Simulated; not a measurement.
The elements of this relaxed crystal are hidden behind letters.

```
lattice vectors (Å)
   4.2363    0.0000    0.0000
   0.0000    5.2086    0.0000
   0.0000    0.0000    4.5318
fractional positions
X 0.0000 0.0000 0.1656
X 0.5000 0.5000 0.8344
Z 0.0000 0.5000 0.1670
Z 0.5000 0.0000 0.8330
Z 0.0000 0.2509 0.6649
Z 0.0000 0.7491 0.6649
Z 0.5000 0.2491 0.3351
Z 0.5000 0.7509 0.3351
```

Method: DFT PBE, scalar-relativistic, plane waves, PAW. Cutoff 420 eV, Γ-centred 10×8×8 mesh (8-atom cell), Gaussian smearing of 0.10 eV, no spin polarisation.

- Space group: Pmmn (No. 59)
- Conventional cell: a = 4.236 Å, b = 5.209 Å, c = 4.532 Å
- Volume per atom: 12.50 Å³
- Density: 7.23 g/cm³
- Energy over the elements: −0.19 eV/atom
- Gap on the 10×8×8 mesh of the 8-atom cell: 0 eV (a metal)

Energies are uncorrected and count from the elements' standard states at the same level.

Q: X is a p-block element of period 3 and Z is a d-block element of period 4. Which elements are they?

A: X = Al, Z = Cu, so the formula is AlCu3. Density times volume gives a mean mass of 7.23 × 12.50/1.6605 = 54.4 u per atom, and this set has 54.4 u. Among the elements that the hints allow, noble gases aside, only these give it. Al has 12 Cu at 2.60–2.62 Å; Cu on a site of symmetry mm2 is surrounded by 4 Al at 2.60 Å and 8 Cu at 2.60–2.62 Å; around Cu on a site of symmetry m lie 8 Cu at 2.59–2.62 Å and 4 Al at 2.60–2.62 Å.

A structure relaxed within its symmetry needn't be a true minimum.

Wall times with 8 atoms in the input, where recorded: PBE single point, 11 s; PBE cell relaxation (2 runs), 60 s to 8.5 min each. They ran on one thread of Intel Xeon Platinum 8259CL (Skylake/Cascade Lake). Launch command: `dft run input.yaml --threads 1 --pin off --max-ram 2560MiB --backend cpu --events-out ev --progress --plain --runs-dir out`. This isn't a like-for-like benchmark. The hosts were shared, so the times are rough. The program was a development build.
